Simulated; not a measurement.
# GaSb (F-43m): a series of runs

Aim: see how the results for GaSb move with the level of theory and the settings. Levels: LDA, PBE. Tasks: density of states, single point, equation of state.

Everything below comes from runs of the program. Logs are shortened: lines on timing, memory, paths and dates and some standing lists are left out, and cuts for length are marked.

**Measured values to compare with.**

From a printed reference work, data compilation, for a bulk crystal of GaSb at 4.2 K: band gap 0.811 eV (direct).

The results are compared with them further down.

### 1 Starting point

The structure is cubic, space group F-43m (No. 216). Conventional cell: a = 6.118 Å, b = 6.118 Å, c = 6.118 Å, α = 90.00°, β = 90.00°, γ = 90.00°. Sb (site symmetry -43m) is surrounded by 4 Ga at 2.65 Å. Around Ga (site symmetry -43m) lie 4 Sb at 2.65 Å.

### 2 Density of states, LDA

File input.yaml:

```yaml
crystal:
  lattice:
    - [0.0, 3.059, 3.059]
    - [3.059, 0.0, 3.059]
    - [3.059, 3.059, 0.0]
  atoms:
    - { symbol: Sb, position: [0.75, 0.75, 0.75] }
    - { symbol: Ga, position: [0.0, 0.0, 0.0] }
hamiltonian:
  xc: lda
  pseudopotentials: { kind: paw }
kpoints:
  mp_grid: { grid: [8, 8, 8] }
scf:
  occupations: { method: fermi_dirac, width: 0.05 }
  n_extra_bands: 6
output:
  forces: true
  stress: true
  eigenvalues: true
  dos: { projected: false, de: 0.05, nscf_kmesh: { grid: [12, 12, 12] } }
  write_density: true
  write_potential: true
  elf: true
  volumetric_format: npy
```

Potentials or basis: built-in PAW.

Started as:

```sh
$ dft run input.yaml --threads 2 --pin off --max-ram 5120MiB --backend cpu --events-out ev --progress --plain --runs-dir out
```

What it wrote:

```text
Warning: RAYON_NUM_THREADS=2 ignored (pool sized by the plan → 2); use --threads N
scf.n_extra_bands = 6 over 14 filled bands (N_el = 28.0): the run solves 20 bands
Engine: dft, aarch64-unknown-linux-gnu
Pseudopotentials: kind: paw
Pseudopotential: Sb, paw, valence charge 15, recommended cutoff 420 eV (normal), Sb.paw
Pseudopotential: Ga, paw, valence charge 13, recommended cutoff 420 eV (normal), Ga.paw
Functional definition: SPW92
  exchange = slater_x
  correlation = pw_c
Crystal: 2 atoms, lattice volume = 57.249 Å³
Basis set: ecut = 420 eV, 1139 PW (Γ)
Bands: 20, of which v1, the nominal top of the filled ones, is band 14 counted from 1 (13 counted from 0)
Symmetry: 24 space group operations
Space group: F-43m (ITA 216), of the structure as read, at distance tolerance 3.9e-5 Å
k-points: 29 of 512 (time reversal used)
Non-local potential: Sb, projectors of the file, l = 0: 2, l = 1: 2, l = 2: 2, l = 3: 2
Non-local potential: Ga, projectors of the file, l = 0: 2, l = 1: 2, l = 2: 3, l = 3: 1
PAW form: soft (Blöchl's): semilocal exchange-correlation on the pseudo side does not see the compensation charge
PAW frozen core: Sb, regenerated for the run's functional, and the local potential with it (the file was generated under x = pbe(κ = 0.804, μ = 0.2195149727645171), c = pbe(β = 0.06672455060314922))
PAW frozen core: Ga, regenerated for the run's functional, and the local potential with it (the file was generated under x = pbe(κ = 0.804, μ = 0.2195149727645171), c = pbe(β = 0.06672455060314922))
PAW one-centre angular grid: Sb, 590 points (default); XC on 64 Gauss nodes
PAW one-centre angular grid: Ga, 590 points (default); XC on 64 Gauss nodes
Initial density: superposition of atomic densities (neutral atoms: chi_scale 0, normalization atom), corrected by the library's trained network
Initial wavefunctions: pseudopotential atomic-orbital guess
Functional: x = slater, c = lda
SCF iter   1: F=—  HF=-10043.039188 eV  |F-HF|=—  |Δ(HF+E_count)|=         —  Δρ=5.70e-3  dr2=8.83e-3  ethr=1.77e-3  ⟨swp⟩=6.3  Hψ=3100  notcnv=0
preconditioner: auto → none  [insulator: Δε(μ)=0.266 eV  Ē_g=16.096 eV  σ=0.050 eV  W_gap=0.66  n_scr=14 (ndim 8)  ℏωp=20.8 eV  f_vac=0.091  D(μ)=0.06/eV (n_scr^D=0)  ε∞_Penn≈2.7]
SCF iter   2: F=—  HF=-10043.035438 eV  |F-HF|=—  |Δ(HF+E_count)|=   3.75e-3  Δρ=2.45e-3  dr2=1.22e-3  ethr=3.15e-5  ⟨swp⟩=2.8  Hψ=1306  notcnv=0  defer=24
SCF iter   3: F=—  HF=-10043.035445 eV  |F-HF|=—  |Δ(HF+E_count)|=   7.01e-6  Δρ=6.21e-4  dr2=1.94e-4  ethr=4.34e-6  ⟨swp⟩=2.1  Hψ=730  notcnv=0  defer=24
SCF iter   4: F=—  HF=-10043.035376 eV  |F-HF|=—  |Δ(HF+E_count)|=   6.86e-5  Δρ=2.28e-4  dr2=1.43e-5  ethr=6.92e-7  ⟨swp⟩=2.0  Hψ=799  notcnv=0  defer=24
SCF iter   5: F=—  HF=-10043.035372 eV  |F-HF|=—  |Δ(HF+E_count)|=   4.33e-6  Δρ=2.47e-5  dr2=3.06e-7  ethr=5.09e-8  ⟨swp⟩=2.0  Hψ=752  notcnv=0  defer=24
SCF iter   6: F=-10043.035372 eV  HF=-10043.035372 eV  |F-HF|=6.15e-9  |Δ(HF+E_count)|=   2.28e-9  Δρ=5.14e-6  dr2=1.06e-8  ethr=3.57e-10  ⟨swp⟩=12.4  Hψ=4452  notcnv=0
SCF 1 converged in 6 iterations: F = -10043.035372 eV  dr2 = 1.06e-8
NSCF: frozen V_eff on 72 k-points
SCF converged after 6 iterations
Free energy (F): -10043.035372 eV
Harris-Foulkes:  -10043.035372 eV  (|F-HF|=6.15e-9)
Internal energy: -10043.034858 eV  (E = F + TS)
E sigma→0 (E₀):  -10043.035115 eV
Entropy (-TS):   -0.000514 eV (-0.257 meV/atom)
Fermi energy:    7.424613 eV
--- Per-component energies (eV) ---
  E_band       = -270.484453
  E_kinetic    = 324.762351
  E_local      = -3923.269961  (includes V_loc(G=0)·N_el)
  E_nonlocal   = 793.106605
  E_hartree    = 1800.381015
  E_xc         = -206.545421
  E_vxc        = -155.764880  (∫ρ·V_xc dr)
  E_paw        = -6339.837506  (= ΣΔE_a)
  E_vpaw       = -910.087165  (= ΣTr[D̂ρ^β])
  E_aug_tail   = -0.000107  (compensation charges beyond the density's cutoff)
  E_ewald      = -2493.919138
  E_core_change = 2.287303  (= ΣΔE_core)
  E_smearing   = -0.000514  (= −TS)
  E_closure    = 0.000000  (closes the sum)
  Σ components = -10043.035372   (vs F -10043.035372, Δ=0.00e0)
--- Forces (eV/Å), atoms counted from 1 ---
  atom   1  Sb     0.00000000    -0.00000000     0.00000000
  atom   2  Ga    -0.00000000     0.00000000     0.00000000
  max |Σ_I F_I| component: 5.55e-17 eV/Å
--- Stress (GPa, compression-positive) ---
       -1.728080      -0.000000      -0.000000
        0.000000      -1.728080       0.000000
       -0.000000       0.000000      -1.728080
  P = ⅓ Tr σ = -1.7281 GPa (-17.281 kbar)
--- Band table (eV; the first three rows and the last of 29) ---
  k-point 0: bands = ["-21.2930", "-21.2930", "-21.2930", "-21.2721", "-21.2721", "-7.7184", "-7.7184", "-7.7184", "-7.6693", "-7.6693", "-4.1505", "7.2083", "7.3870", "7.3870", "7.3870", "10.1601", "10.1601", "10.1601", "12.9954", "16.2147"]
  k-point 1: bands = ["-21.2929", "-21.2925", "-21.2925", "-21.2720", "-21.2720", "-7.7226", "-7.7165", "-7.7165", "-7.6696", "-7.6696", "-3.9911", "5.3023", "7.1351", "7.1351", "8.3011", "10.5045", "10.5045", "10.7534", "13.8548", "15.2963"]
  k-point 2: bands = ["-21.2926", "-21.2915", "-21.2915", "-21.2717", "-21.2717", "-7.7328", "-7.7123", "-7.7123", "-7.6699", "-7.6699", "-3.5378", "3.3051", "6.6886", "6.6886", "8.0772", "11.0204", "11.0204", "12.4740", "14.4473", "15.0622"]
  k-point 28: bands = ["-21.2923", "-21.2907", "-21.2870", "-21.2726", "-21.2701", "-7.7583", "-7.7001", "-7.6954", "-7.6752", "-7.6701", "-1.6830", "0.6770", "4.0345", "4.2550", "11.0021", "11.6514", "11.7295", "12.1111", "17.2467", "17.5489"]
```

It took 4.2 s on 2 threads of Arm Neoverse V1, shared host; peak memory 0.34 GiB.

Results:

```
Free energy                          : -10043.0354 eV
Pressure                             : -1.7 GPa
Band gap on the k mesh               : none (metal or under the smearing width)
Density of states at the Fermi level : 0.00 states/eV per cell
```

States per cell in windows of 0.5 eV (zero at the Fermi level; states under -8 eV left out):
```csv
from (eV),total
-8.0,0.00
-7.5,0.00
-7.0,0.51
-6.5,0.64
-6.0,0.28
-5.5,0.18
-5.0,0.13
-4.5,0.09
-4.0,0.41
-3.5,0.63
-3.0,0.80
-2.5,0.82
-2.0,0.74
-1.5,0.53
-1.0,0.21
-0.5,0.04
0.0,0.01
0.5,0.18
1.0,0.67
1.5,0.88
2.0,0.42
2.5,0.52
3.0,0.79
3.5,0.74
4.0,0.77
4.5,0.75
5.0,0.55
5.5,0.70
6.0,0.60
6.5,0.52
7.0,0.69
7.5,0.81
```

Caveat: the PAW data sets come from PBE, with cores solved anew for the run's functional, which leaves a small shift of forces and pressure; this crystal is a semiconductor, whose small gap the functional closes, so the metal is an error of the method. Spin-orbit coupling is left out, which matters for the levels of Sb.

[end of part 1 of 2]
